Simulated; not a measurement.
# HfS: under pressure, part 3 of 4

This session takes HfS and sets out to put it under pressure.

DFT PBEsol, scalar-relativistic, plane waves, PAW.

**5. The cell under 15 GPa**

At a set pressure the run lowers the enthalpy E + PV, so the energy alone may rise along the way.

input.yaml reads:

```yaml
crystal:
  lattice:
    - [3.3213952503, 0.0, 0.0]
    - [-1.6606976252, 2.8764126628, 0.0]
    - [0.0, 0.0, 3.3847541387]
  atoms:
    - { symbol: Hf, position: [0.0, 0.0, 0.0] }
    - { symbol: S, position: [0.6666666667, 0.3333333333, 0.5] }
basis:
  ecutwfc: 420
kpoints:
  mp_grid: { grid: [12, 12, 12] }
hamiltonian:
  xc: pbesol
scf:
  occupations: { method: fermi_dirac, width: 0.15 }
output:
  forces: true
  stress: true
  eigenvalues: true
relax:
  adjacent_minimum: "off"
  f_tol: 0.001
  max_steps: 60
  cell: { stress_tol: 0.02, p_target: 15.0 }
```

On the command line:

```
$ dft run input.yaml --threads 1 --pin off --max-ram 3072MiB --backend cpu --events-out ev --progress --plain --runs-dir out
```

Output:

```text
Warning: RAYON_NUM_THREADS=1 ignored (pool sized by the plan → 1); use --threads N
Engine: dft, aarch64-unknown-linux-gnu
Pseudopotentials: kind: paw
Pseudopotential: Hf, paw, valence charge 26, recommended cutoff 420 eV (normal), Hf.paw
Pseudopotential: S, paw, valence charge 6, recommended cutoff 420 eV (normal), S.paw
Functional definition: PBEsol
  exchange = pbesol_x
  correlation = pbesol_c
Crystal: 2 atoms, lattice volume = 32.337 Å³
Basis set: ecut = 420 eV, 635 PW (Γ), exchange–correlation on 48×48×48 points (8 copies of the dense FFT grid, shifted against one another)
Bands: 20, of which v1, the nominal top of the filled ones, is band 16 counted from 1 (15 counted from 0)
Symmetry: 12 space group operations
Space group: P-6m2 (ITA 187), of the structure as read, at distance tolerance 3.2e-5 Å
k-points: 133 of 1728 (time reversal used)
Non-local potential: Hf, projectors of the file, l = 0: 3, l = 1: 2, l = 2: 2, l = 3: 3
Non-local potential: S, projectors of the file, l = 0: 2, l = 1: 2, l = 2: 2
PAW form: soft (Blöchl's): semilocal exchange-correlation on the pseudo side does not see the compensation charge
PAW frozen core: Hf, regenerated for the run's functional, and the local potential with it (the file was generated under x = pbe(κ = 0.804, μ = 0.2195149727645171), c = pbe(β = 0.06672455060314922))
PAW frozen core: S, regenerated for the run's functional, and the local potential with it (the file was generated under x = pbe(κ = 0.804, μ = 0.2195149727645171), c = pbe(β = 0.06672455060314922))
PAW one-centre angular grid: Hf, 590 points (default); XC on 64 Gauss nodes
PAW one-centre angular grid: S, 110 points (default); XC on 64 Gauss nodes
Initial density: superposition of atomic densities (neutral atoms: chi_scale 0, normalization atom), corrected by the library's trained network
Initial wavefunctions: pseudopotential atomic-orbital guess
Functional: x = pbesol(κ = 0.804, μ = 0.12345679012345678), c = pbesol(β = 0.046)
SCF iter   1: F=—  HF=-16486.217495 eV  |F-HF|=—  |Δ(HF+E_count)|=         —  Δρ=5.67e-3  dr2=1.22e-2  ethr=1.77e-3  ⟨swp⟩=5.0  Hψ=11509  notcnv=0
preconditioner: auto → none  [metal: Δε(μ)=0.107 eV  Ē_g=17.337 eV  σ=0.150 eV  W_gap=0.17  n_scr=8 (ndim 8)  ℏωp=35.8 eV  f_vac=0.000  D(μ)=0.22/eV (n_scr^D=0)  sad-step TF]
SCF iter   2: F=—  HF=-16486.215434 eV  |F-HF|=—  |Δ(HF+E_count)|=   2.06e-3  Δρ=3.61e-3  dr2=5.53e-3  ethr=3.82e-5  ⟨swp⟩=2.1  Hψ=5154  notcnv=0
SCF iter   3: F=—  HF=-16486.214669 eV  |F-HF|=—  |Δ(HF+E_count)|=   7.64e-4  Δρ=1.69e-3  dr2=1.30e-3  ethr=1.73e-5  ⟨swp⟩=2.0  Hψ=4615  notcnv=0
SCF iter   4: F=—  HF=-16486.213711 eV  |F-HF|=—  |Δ(HF+E_count)|=   9.59e-4  Δρ=3.24e-4  dr2=4.58e-5  ethr=4.08e-6  ⟨swp⟩=2.0  Hψ=4829  notcnv=0
SCF iter   5: F=—  HF=-16486.213712 eV  |F-HF|=—  |Δ(HF+E_count)|=   1.23e-6  Δρ=1.17e-4  dr2=2.00e-6  ethr=1.43e-7  ⟨swp⟩=2.1  Hψ=4286  notcnv=0
SCF iter   6: F=—  HF=-16486.213715 eV  |F-HF|=—  |Δ(HF+E_count)|=   2.88e-6  Δρ=1.48e-5  dr2=5.15e-8  ethr=3.13e-10  ⟨swp⟩=3.5  Hψ=12704  notcnv=0
SCF iter   7: F=-16486.213715 eV  HF=-16486.213715 eV  |F-HF|=1.35e-10  |Δ(HF+E_count)|=   1.81e-8  Δρ=2.85e-6  dr2=1.91e-9  ethr=1.61e-10  ⟨swp⟩=4.4  Hψ=9795  notcnv=0
SCF 1 converged in 7 iterations: F = -16486.213715 eV  dr2 = 1.91e-9
relax step   1: F+E_penalty+E_count = -16486.21371482 eV  Δ(F+E_penalty+E_count) = +0.000e0 eV  max|allowed force component| = 2.776e-17 eV/Å  Δτ_max = 0.0000 Å  P = +5.010 GPa  Ω = 32.337 Å³  (7 SCF iters, dr2 threshold 1.00e-7 eV, accepted)
Crystal: 2 atoms, lattice volume = 29.244 Å³
Basis set: ecut = 420 eV, 563 PW (Γ), exchange–correlation on 48×48×48 points (8 copies of the dense FFT grid, shifted against one another)
Initial density: handed on by an earlier stage of this run
Initial wavefunctions: those handed on with the density
iter 1 solved again at ethr=8.04e-5 eV; its pass at ethr=3.10e-3 eV (dr2=2.57e-2 eV) is discarded
SCF iter   1: F=—  HF=-16485.916895 eV  |F-HF|=—  |Δ(HF+E_count)|=         —  Δρ=7.02e-3  dr2=2.56e-2  ethr=8.04e-5  ⟨swp⟩=1.9  Hψ=16142  notcnv=0
preconditioner: auto → none  [metal: Δε(μ)=0.228 eV  Ē_g=17.622 eV  σ=0.150 eV  W_gap=0.35  n_scr=8 (ndim 8)  ℏωp=37.6 eV  f_vac=0.000  D(μ)=0.19/eV (n_scr^D=0)]
SCF iter   2: F=—  HF=-16485.907881 eV  |F-HF|=—  |Δ(HF+E_count)|=   9.01e-3  Δρ=2.70e-3  dr2=1.86e-3  ethr=8.00e-5  ⟨swp⟩=2.0  Hψ=4240  notcnv=0
SCF iter   3: F=—  HF=-16485.907392 eV  |F-HF|=—  |Δ(HF+E_count)|=   4.88e-4  Δρ=9.84e-4  dr2=3.17e-4  ethr=5.82e-6  ⟨swp⟩=2.0  Hψ=4811  notcnv=0
SCF iter   4: F=—  HF=-16485.907343 eV  |F-HF|=—  |Δ(HF+E_count)|=   4.90e-5  Δρ=3.31e-4  dr2=1.32e-5  ethr=9.89e-7  ⟨swp⟩=2.0  Hψ=4186  notcnv=0
SCF iter   5: F=—  HF=-16485.907368 eV  |F-HF|=—  |Δ(HF+E_count)|=   2.43e-5  Δρ=1.52e-4  dr2=2.82e-6  ethr=4.11e-8  ⟨swp⟩=2.0  Hψ=4795  notcnv=0
SCF iter   6: F=-16485.907369 eV  HF=-16485.907369 eV  |F-HF|=6.15e-8  |Δ(HF+E_count)|=   8.17e-7  Δρ=2.92e-5  dr2=9.12e-8  ethr=6.25e-10  ⟨swp⟩=4.4  Hψ=13706  notcnv=0
SCF 2 converged in 6 iterations: F = -16485.907369 eV  dr2 = 9.12e-8
relax step   2: F+E_penalty+E_count = -16485.90736857 eV  Δ(F+E_penalty+E_count) = +3.063e-1 eV  max|allowed force component| = 3.701e-17 eV/Å  Δτ_max = 0.0000 Å  P = +26.880 GPa  Ω = 29.244 Å³  energy of the carried Pulay correction = +8.284e-4 eV  (6 SCF iters, dr2 threshold 2.00e-7 eV, rejected (line search))
Crystal: 2 atoms, lattice volume = 30.912 Å³
Basis set: ecut = 420 eV, 623 PW (Γ), exchange–correlation on 48×48×48 points (8 copies of the dense FFT grid, shifted against one another)
iter 1 solved again at ethr=3.37e-5 eV; its pass at ethr=3.10e-3 eV (dr2=1.08e-2 eV) is discarded
SCF iter   1: F=—  HF=-16486.134805 eV  |F-HF|=—  |Δ(HF+E_count)|=         —  Δρ=4.53e-3  dr2=1.07e-2  ethr=3.37e-5  ⟨swp⟩=1.2  Hψ=14901  notcnv=0
preconditioner: auto → none  [metal: Δε(μ)=0.072 eV  Ē_g=17.512 eV  σ=0.150 eV  W_gap=0.12  n_scr=8 (ndim 8)  ℏωp=36.6 eV  f_vac=0.000  D(μ)=0.22/eV (n_scr^D=0)]
SCF iter   2: F=—  HF=-16486.130790 eV  |F-HF|=—  |Δ(HF+E_count)|=   4.01e-3  Δρ=1.58e-3  dr2=6.22e-4  ethr=3.36e-5  ⟨swp⟩=2.0  Hψ=4247  notcnv=0
SCF iter   3: F=—  HF=-16486.130672 eV  |F-HF|=—  |Δ(HF+E_count)|=   1.19e-4  Δρ=5.91e-4  dr2=1.08e-4  ethr=1.94e-6  ⟨swp⟩=2.0  Hψ=4801  notcnv=0
SCF iter   4: F=—  HF=-16486.130660 eV  |F-HF|=—  |Δ(HF+E_count)|=   1.18e-5  Δρ=2.27e-4  dr2=6.25e-6  ethr=3.38e-7  ⟨swp⟩=2.0  Hψ=4216  notcnv=0
SCF iter   5: F=—  HF=-16486.130672 eV  |F-HF|=—  |Δ(HF+E_count)|=   1.16e-5  Δρ=1.07e-4  dr2=2.04e-6  ethr=1.95e-8  ⟨swp⟩=2.0  Hψ=4795  notcnv=0
SCF iter   6: F=—  HF=-16486.130669 eV  |F-HF|=—  |Δ(HF+E_count)|=   2.74e-6  Δρ=1.97e-5  dr2=4.52e-8  ethr=6.36e-9  ⟨swp⟩=2.0  Hψ=4662  notcnv=0
SCF iter   7: F=—  HF=-16486.130669 eV  |F-HF|=—  |Δ(HF+E_count)|=   2.29e-8  Δρ=1.99e-6  dr2=5.09e-10  ethr=1.41e-10  ⟨swp⟩=2.0  Hψ=4775  notcnv=0
SCF iter   8: F=—  HF=-16486.130669 eV  |F-HF|=—  |Δ(HF+E_count)|=  2.73e-10  Δρ=2.64e-7  dr2=7.72e-12  ethr=1.59e-12  ⟨swp⟩=2.1  Hψ=4210  notcnv=0
SCF iter   9: F=-16486.130669 eV  HF=-16486.130669 eV  |F-HF|=7.28e-12  |Δ(HF+E_count)|=  3.64e-12  Δρ=3.48e-8  dr2=1.46e-13  ethr=1.00e-12  ⟨swp⟩=5.2  Hψ=11842  notcnv=0
SCF 3 converged in 9 iterations: F = -16486.130669 eV  dr2 = 1.46e-13
relax step   3: F+E_penalty+E_count = -16486.13066883 eV  Δ(F+E_penalty+E_count) = +8.305e-2 eV  max|allowed force component| = 7.864e-17 eV/Å  Δτ_max = 0.0000 Å  P = +14.045 GPa  Ω = 30.912 Å³  energy of the carried Pulay correction = +3.721e-4 eV  (9 SCF iters, accepted)
Crystal: 2 atoms, lattice volume = 30.773 Å³
iter 1 solved again at ethr=9.60e-8 eV; its pass at ethr=3.10e-3 eV (dr2=3.07e-5 eV) is discarded
SCF iter   1: F=—  HF=-16486.118152 eV  |F-HF|=—  |Δ(HF+E_count)|=         —  Δρ=2.63e-4  dr2=3.10e-5  ethr=9.60e-8  ⟨swp⟩=2.0  Hψ=14177  notcnv=0
preconditioner: auto → none  [metal: Δε(μ)=0.038 eV  Ē_g=17.511 eV  σ=0.150 eV  W_gap=0.06  n_scr=8 (ndim 8)  ℏωp=36.7 eV  f_vac=0.000  D(μ)=0.22/eV (n_scr^D=0)]
SCF iter   2: F=—  HF=-16486.118149 eV  |F-HF|=—  |Δ(HF+E_count)|=   3.97e-6  Δρ=1.06e-4  dr2=3.03e-6  ethr=9.60e-8  ⟨swp⟩=2.0  Hψ=4104  notcnv=0
SCF iter   3: F=—  HF=-16486.118148 eV  |F-HF|=—  |Δ(HF+E_count)|=   8.16e-7  Δρ=3.69e-5  dr2=5.99e-7  ethr=9.46e-9  ⟨swp⟩=2.0  Hψ=4796  notcnv=0
SCF iter   4: F=-16486.118148 eV  HF=-16486.118148 eV  |F-HF|=1.49e-8  |Δ(HF+E_count)|=   1.13e-7  Δρ=9.99e-6  dr2=1.22e-8  ethr=6.25e-10  ⟨swp⟩=5.7  Hψ=12008  notcnv=0
SCF 4 converged in 4 iterations: F = -16486.118148 eV  dr2 = 1.22e-8
relax step   4: F+E_penalty+E_count = -16486.11814759 eV  Δ(F+E_penalty+E_count) = +1.252e-2 eV  max|allowed force component| = 4.626e-17 eV/Å  Δτ_max = 0.0000 Å  P = +15.060 GPa  Ω = 30.773 Å³  energy of the carried Pulay correction = +4.091e-4 eV  (4 SCF iters, dr2 threshold 2.00e-7 eV, accepted)
Crystal: 2 atoms, lattice volume = 30.783 Å³
iter 1 solved again at ethr=2.49e-9 eV; its pass at ethr=3.10e-3 eV (dr2=7.96e-7 eV) is discarded
SCF iter   1: F=—  HF=-16486.119012 eV  |F-HF|=—  |Δ(HF+E_count)|=         —  Δρ=4.03e-5  dr2=7.58e-7  ethr=2.49e-9  ⟨swp⟩=2.3  Hψ=14086  notcnv=0
preconditioner: auto → none  [metal: Δε(μ)=0.039 eV  Ē_g=17.510 eV  σ=0.150 eV  W_gap=0.06  n_scr=8 (ndim 8)  ℏωp=36.7 eV  f_vac=0.000  D(μ)=0.22/eV (n_scr^D=0)]
SCF iter   2: F=—  HF=-16486.119018 eV  |F-HF|=—  |Δ(HF+E_count)|=   5.73e-6  Δρ=1.53e-5  dr2=5.35e-8  ethr=2.37e-9  ⟨swp⟩=2.0  Hψ=4375  notcnv=0
SCF iter   3: F=-16486.119018 eV  HF=-16486.119018 eV  |F-HF|=9.01e-9  |Δ(HF+E_count)|=   1.16e-8  Δρ=5.64e-6  dr2=7.23e-9  ethr=5.33e-11  ⟨swp⟩=5.0  Hψ=10721  notcnv=0
SCF 5 converged in 3 iterations: F = -16486.119018 eV  dr2 = 7.23e-9
relax step   5: F+E_penalty+E_count = -16486.11901812 eV  Δ(F+E_penalty+E_count) = -8.705e-4 eV  max|allowed force component| = 5.320e-17 eV/Å  Δτ_max = 0.0000 Å  P = +15.000 GPa  Ω = 30.783 Å³  energy of the carried Pulay correction = +4.067e-4 eV  (3 SCF iters, dr2 threshold 1.71e-8 eV, accepted)
Initial wavefunctions: pseudopotential atomic-orbital guess (no wavefunctions were taken with the density)
iter 1 solved again at ethr=1.81e-8 eV; its pass at ethr=3.10e-3 eV (dr2=5.80e-6 eV) is discarded
SCF iter   1: F=—  HF=-16486.118610 eV  |F-HF|=—  |Δ(HF+E_count)|=         —  Δρ=5.74e-5  dr2=1.31e-7  ethr=1.81e-8  ⟨swp⟩=3.8  Hψ=20324  notcnv=0
SCF iter   2: F=—  HF=-16486.118615 eV  |F-HF|=—  |Δ(HF+E_count)|=   4.81e-6  Δρ=3.85e-5  dr2=2.09e-7  ethr=4.10e-10  ⟨swp⟩=3.0  Hψ=5760  notcnv=0
SCF iter   3: F=—  HF=-16486.118615 eV  |F-HF|=—  |Δ(HF+E_count)|=   5.82e-8  Δρ=1.80e-5  dr2=2.06e-8  ethr=4.10e-10  ⟨swp⟩=2.0  Hψ=4849  notcnv=0
SCF iter   4: F=—  HF=-16486.118615 eV  |F-HF|=—  |Δ(HF+E_count)|=   1.19e-8  Δρ=7.40e-6  dr2=4.32e-9  ethr=6.44e-11  ⟨swp⟩=2.0  Hψ=4265  notcnv=0
SCF iter   5: F=—  HF=-16486.118615 eV  |F-HF|=—  |Δ(HF+E_count)|=   2.52e-9  Δρ=2.11e-6  dr2=2.17e-10  ethr=1.35e-11  ⟨swp⟩=2.8  Hψ=4552  notcnv=0
SCF iter   6: F=-16486.118615 eV  HF=-16486.118615 eV  |F-HF|=7.28e-12  |Δ(HF+E_count)|=  3.64e-10  Δρ=1.85e-7  dr2=2.01e-12  ethr=1.00e-12  ⟨swp⟩=4.9  Hψ=14262  notcnv=0
SCF 6 converged in 6 iterations: F = -16486.118615 eV  dr2 = 2.01e-12
relax step   6: F+E_penalty+E_count = -16486.11861473 eV  Δ(F+E_penalty+E_count) = +4.034e-4 eV  max|allowed force component| = 4.163e-17 eV/Å  Δτ_max = 0.0000 Å  P = +14.999 GPa  Ω = 30.783 Å³  stress off target by 1.74e-3 GPa  SCF on the basis re-selected at this cell (its energy is not comparable with the rows above)  (6 SCF iters)
basis re-selected at this cell: Δ(F+E_penalty+E_count) = +4.034e-4 eV, ΔP = -0.000 GPa vs the last step (what re-selecting the basis moved, of the pressure what is left beyond the Pulay correction that the steps carried, after the strain that the cell walked since its last selection, with what the two solves' SCF thresholds leave and, on support functions, any second-order correction that the steps lacked; it is no measure of the basis error at this ecutwfc). This SCF's stress stands 1.74e-3 GPa from its target on what of the cell is left free (relax.cell.stress_tol is 2.00e-2 GPa) and its largest allowed force component is 4.16e-17 eV/Å (relax.f_tol is 1.00e-3 eV/Å): within both
SCF converged after 6 iterations
Free energy (F): -16486.118615 eV
Harris-Foulkes:  -16486.118615 eV  (|F-HF|=7.28e-12)
Internal energy: -16486.099923 eV  (E = F + TS)
E sigma→0 (E₀):  -16486.109269 eV
Entropy (-TS):   -0.018692 eV (-9.346 meV/atom)
Fermi energy:    20.507821 eV
--- Per-component energies (eV) ---
  E_band       = 109.442351
  E_kinetic    = 541.569021
  E_local      = -5410.949086  (includes V_loc(G=0)·N_el)
  E_nonlocal   = -1210.021353
  E_hartree    = 2567.334756
  E_xc         = -398.417291
  E_vxc        = -359.604724  (∫ρ·V_xc dr)
  E_paw        = -7392.086737  (= ΣΔE_a)
  E_vpaw       = 1413.779010  (= ΣTr[D̂ρ^β])
  E_aug_tail   = 0.000000  (compensation charges beyond the density's cutoff)
  E_ewald      = -5184.842274
  E_core_change = 1.313041  (= ΣΔE_core)
  E_smearing   = -0.018692  (= −TS)
  E_closure    = -0.000000  (closes the sum)
  Σ components = -16486.118615   (vs F -16486.118615, Δ=0.00e0)
--- Forces (eV/Å), atoms counted from 1 ---
  atom   1  Hf     0.00000000    -0.00000000     0.00000000
  atom   2  S      0.00000000    -0.00000000     0.00000000
  max |Σ_I F_I| component: 2.68e-16 eV/Å
--- Stress (GPa, compression-positive) ---
       15.000045      -0.000000       0.000000
       -0.000000      15.000045       0.000000
        0.000000       0.000000      14.998255
  P = ⅓ Tr σ = 14.9994 GPa (149.994 kbar)
--- Band table (eV; the first three rows and the last of 133) ---
  k-point 0: bands = ["-41.6181", "-10.4573", "-10.1220", "-10.1220", "3.7255", "8.4118", "8.4198", "8.4198", "8.4214", "8.4214", "8.4513", "8.5190", "16.5471", "16.5471", "16.8018", "17.0265", "22.9877", "23.4352", "23.4352", "23.9305"]
  k-point 1: bands = ["-41.6172", "-10.4860", "-10.1199", "-10.1199", "3.8302", "8.4093", "8.4175", "8.4175", "8.4241", "8.4241", "8.4512", "8.5190", "15.7597", "16.5878", "16.5878", "17.9878", "22.5752", "22.5752", "23.1798", "24.7150"]
  k-point 2: bands = ["-41.6150", "-10.5631", "-10.1139", "-10.1139", "4.1288", "8.4030", "8.4129", "8.4129", "8.4296", "8.4296", "8.4508", "8.5191", "14.5562", "16.6984", "16.6984", "19.0354", "21.6611", "21.6611", "23.6665", "25.0700"]
  k-point 132: bands = ["-41.5717", "-10.6747", "-10.4966", "-10.4384", "5.8437", "8.4256", "8.4282", "8.4336", "8.4342", "8.4563", "8.4979", "8.5330", "12.7176", "13.8416", "15.4307", "20.2612", "23.5165", "25.2570", "25.2607", "27.0779"]
--- Relaxed structure (5 steps of the walk, 4 accepted, 1 SCFs on fresh bases) ---
  F+E_penalty+E_count = -16486.11861473 eV   max|allowed force component| = 4.163e-17 eV/Å   (the final SCF, on the basis selected at the relaxed cell)
  cell:  # Å, volume = 30.7828 Å³
    - [3.258430184566841, 2.83202736363836e-11, -1.8359954575256238e-18]
    - [-1.6292150923079467, 2.8218833162787416, 9.17997728776628e-19]
    - [-1.871018880664449e-18, -3.817856703425717e-33, 3.347804485941464]
  atoms:
    - { symbol: Hf, position: [-3.7007434155248937e-17, -7.588343049233625e-34, -1.6447697579690538e-34] }
    - { symbol: S, position: [0.6666666666666666, 0.3333333333333333, 0.4999999999999999] }
```

Wall time 57 s (1 thread of Arm Neoverse V1, shared host); peak memory 0.4 GiB.

The steps of the relaxation:

| step | energy from step 1 (eV/cell) | largest force component (eV/Å) | pressure (GPa) | volume (Å³) |
| --- | --- | --- | --- | --- |
| 1 | 0.0000 | 0.0000 | 5.01 | 32.34 |
| 2 | 0.3063 | 0.0000 | 26.88 | 29.24 |
| 3 | 0.0830 | 0.0000 | 14.04 | 30.91 |
| 4 | 0.0956 | 0.0000 | 15.06 | 30.77 |
| 5 | 0.0947 | 0.0000 | 15.00 | 30.78 |
| 6 | 0.0951 | 0.0000 | 15.00 | 30.78 |

Step 1 is the start. Step 6 repeats the geometry before it on a plane-wave basis chosen anew for that cell, so its energy need not be comparable with the rows above. Step 2 was tried and not accepted.

«Before» is this run's own start.

|  | before | after | change |
| --- | --- | --- | --- |
| a (Å) | 3.321 | 3.258 | -1.9 % |
| b (Å) | 3.321 | 3.258 | -1.9 % |
| c (Å) | 3.385 | 3.348 | -1.1 % |
| volume (Å³/atom) | 16.17 | 15.39 | -4.8 % |
| shortest distance (Å) | 2.558 | 2.518 | -1.5 % |
| space group (0.01 Å) | P-6m2 | P-6m2 | same |

The run keeps the 12 symmetry operations of the start, so it could not have lowered the symmetry.

**6. Phonons at Γ at 15 GPa**

input.yaml reads:

```yaml
crystal:
  lattice:
    - [3.2584301846, 0.0, 0.0]
    - [-1.6292150923, 2.8218833163, 0.0]
    - [0.0, 0.0, 3.3478044859]
  atoms:
    - { symbol: Hf, position: [0.0, 0.0, 0.0] }
    - { symbol: S, position: [0.6666666667, 0.3333333333, 0.5] }
basis:
  ecutwfc: 420
kpoints:
  mp_grid: { grid: [12, 12, 12] }
hamiltonian:
  xc: pbesol
scf:
  occupations: { method: fermi_dirac, width: 0.15 }
output:
  eigenvalues: true
phonons:
  method: dfpt
  eigenvectors: true
```

On the command line:

```
$ dft run input.yaml --threads 1 --pin off --max-ram 3072MiB --backend cpu --events-out ev --progress --plain --runs-dir out
```

Output, shortened:

```text
Warning: RAYON_NUM_THREADS=1 ignored (pool sized by the plan → 1); use --threads N
zone centre: on kpoints.mp_grid the ground state, and the responses unless they are solved on pairs of k-points, stand on 301 of the mesh's 1728 k-points, reduced under 4 symmetry operations, with k and −k counted as one. Each operation leaves every solved displacement unchanged or reverses it
[...]
[... 1 set-up line as earlier in the session ...]
[...]
--- Phonons (Γ-DFPT): 4 representative perturbations + reference, on 301 of 1728 k-points (Σ response iterations 12) ---
  k mesh reduced under 4 symmetry operations, with k and −k counted as one. Each operation leaves every solved displacement unchanged or reverses it
  ASR residual: 1.382e-4 → 0.000e0 eV/Å²; symmetrization residual: 1.165e-6 eV/Å²
  ASR residual per site (eV/Å²): 1.38e-4 3.75e-5
  Γ frequencies (cm⁻¹): 0.00 0.00 0.00 357.74 357.74 365.34
  non-analytic LO–TO correction: not included (Born effective charges unavailable; polar crystals: no LO–TO splitting at Γ)
```

It took 94 s on 1 thread of Arm Neoverse V1, shared host; peak memory 0.85 GiB.

Optical levels at the zone centre, without the three acoustic modes (i: imaginary):

| cm⁻¹ | modes |
| --- | --- |
| 358 | 2 |
| 365 | 1 |

(Part 3 of 4 ends here.)
